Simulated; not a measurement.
Crystal: SnSe2.

```
Sn Se
1.0
     3.81100    0.00000    0.00000
    -1.90550    3.30042    0.00000
     0.00000    0.00000    6.13600
Sn Se
1 2
Direct
  0.00000 0.00000 0.00000
  0.66667 0.33333 0.75100
  0.33333 0.66667 0.24900
```

```yaml
Program: an electronic-structure code
Task: relaxation of cell and atoms
Functional: r2SCAN
Dispersion: D3(BJ)+ATM
Potentials_or_basis: all-electron LAPW, scalar-relativistic
Basis_error_allowed: 0.002 eV/atom
k_mesh: 8 × 8 × 5
Occupations: fermi-dirac, width 0.05 eV
Spin: no spin polarisation
```

At the start: volume 25.73 Å³/atom.

How do energy, volume and symmetry change on relaxing?

Over 5 steps the energy falls by 10.2 meV/atom and the volume is 26.54 Å³/atom (+3.2 %); space group P-3m1 (No. 164, to 0.05 Å).

Step by step:
| step | energy change (eV) | largest force (eV/Å) | volume (Å³) |
| --- | --- | --- | --- |
| 1 | 0.0000 | 0.5221 | 77.18 |
| 2 | -0.0297 | 0.0512 | 79.55 |
| 3 | -0.0304 | 0.0047 | 79.50 |
| 4 | -0.0305 | 0.0035 | 79.62 |
| 5 | -0.0305 | 0.0035 | 79.62 |

Final structure:
```yaml
crystal:
  lattice:
    - [3.82850, 0.00000, 0.00000]
    - [-1.91425, 3.31558, 0.00000]
    - [0.00000, 0.00000, 6.27240]
  atoms:
    - { symbol: Sn, position: [0.00000, 0.00000, 0.00000] }
    - { symbol: Se, position: [0.66667, 0.33333, 0.74921] }
    - { symbol: Se, position: [0.33333, 0.66667, 0.25079] }
```

Timing: the run behind this (3 atoms in its input) took 67 s (wall time) on 2 threads of Arm Neoverse V1, with a peak memory of 0.54 GiB. Launch command: `dft run input.yaml --threads 2 --pin off --max-ram 6144MiB --backend cpu --events-out ev --progress --plain --runs-dir out`. The host was shared with other jobs. The program was a development build.
